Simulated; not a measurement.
**TePb2S: S jump into a vacancy**

Method: DFT PBE, scalar-relativistic, plane waves, PAW. Settings: plane waves to 420 eV, k-mesh 3×3×4 (Γ-centred), Gaussian smearing 0.05 eV. Spin–orbit coupling is left out, which can shift energies with elements as heavy as these. No spin polarisation.

The perfect supercell:

```
CELL_PARAMETERS angstrom
4.44228 -7.69425 0.00000
-4.44228 -7.69425 0.00000
0.00000 -5.12950 -7.25965
ATOMIC_POSITIONS crystal
Te 0.00000 0.00000 0.50000
Te 0.50000 0.00000 0.50000
Te 0.00000 0.50000 0.50000
Te 0.50000 0.50000 0.50000
Pb 0.24149 0.24149 0.77554
Pb 0.74149 0.24149 0.77554
Pb 0.24149 0.74149 0.77554
Pb 0.74149 0.74149 0.77554
Pb 0.75851 0.75851 0.22446
Pb 0.25851 0.75851 0.22446
Pb 0.75851 0.25851 0.22446
Pb 0.25851 0.25851 0.22446
S 0.00000 0.50000 0.00000
S 0.50000 0.50000 0.00000
S 0.00000 0.00000 0.00000
S 0.50000 0.00000 0.00000
```

Atom 13 (S) is removed, leaving a vacancy of charge +2 (uniform background), and atom 14 jumps 4.44 Å into it. The vacancy and the half-way point are each relaxed at fixed cell, keeping their symmetry. The supercell is small, and one in 4 of its S atoms is missing. It repeats after two jumps, so the jumping atom has a vacancy on both sides, which can shift the barrier from that beside a lone vacancy.

(1) How high does the half-way point lie?

Results:

(1) 0.88 eV above the relaxed vacancy, with the jumping atom 0.00 Å off the straight line, where the cell's symmetry pins it, so a bent path, which could be lower, wasn't tried. This is the barrier if that point is a first-order saddle, which wasn't checked.

Cost: 2 runs of about 32 core-minutes in all, on Arm Neoverse V1 (shared hosts).